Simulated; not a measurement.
The system is TaF3.

```
Ta F
1.0
     3.90120    0.00000    0.00000
     0.00000    3.90120    0.00000
     0.00000    0.00000    3.90120
Ta F
1 3
Direct
  0.00000 0.00000 0.00000
  0.00000 0.00000 0.50000
  0.00000 0.50000 0.00000
  0.50000 0.00000 0.00000
```

Base run:

```yaml
Program: an electronic-structure code
Functional: revPBE
Potentials_or_basis: built-in PAW
Cutoff: "420 eV (not typed: the program's choice for these potentials)"
k_mesh: 7 × 7 × 7
Occupations: fermi-dirac, width 0.05 eV
Spin: no spin polarisation
```

Its results: band gap on the k mesh none (metal or under the smearing width); pressure 28.6 GPa.

**Question.** After a change of settings the same cell gave: band gap on the k mesh none (metal or under the smearing width); pressure 21.6 GPa. Which change was it?
A. functional from revPBE to PBE; k mesh from 7 × 7 × 7 to 4 × 4 × 4
B. functional from revPBE to PBE; potentials or basis from built-in PAW to PseudoDojo standard (PBE files); cutoff from 420 eV (not typed: the program's choice for these potentials) to 1143 eV
C. functional from revPBE to BLYP
D. functional from revPBE to PBEsol; hubbard terms from none to Ta d U = 2 eV; hubbard projectors from none to ortho-atomic (the default)

**Answer.** D.

Caveats: spin-orbit coupling is left out, which moves the levels of the heavy elements; the PAW data sets come from PBE, with cores solved anew for the run's functional, which leaves a small shift of forces and pressure; the pressure on the cell as given is tens of GPa (some runs); U without spin polarisation on a metal has little footing (some runs).

Wall time of the runs with 4 atoms in the input: PBE single point, 0.81 s on 2 threads; BLYP band structure, 3.7 s on one thread; PBEsol+U band structure, 3.9 s on 2 threads; revPBE band structure, 5.1 s on one thread; PBE band structure, 8.9 s on 2 threads. They ran on Intel Xeon at 2.3 GHz or Intel Xeon at 2.7 GHz. Each time covers all that its run computed. The hosts were shared, so the times are rough. The program was a development build.
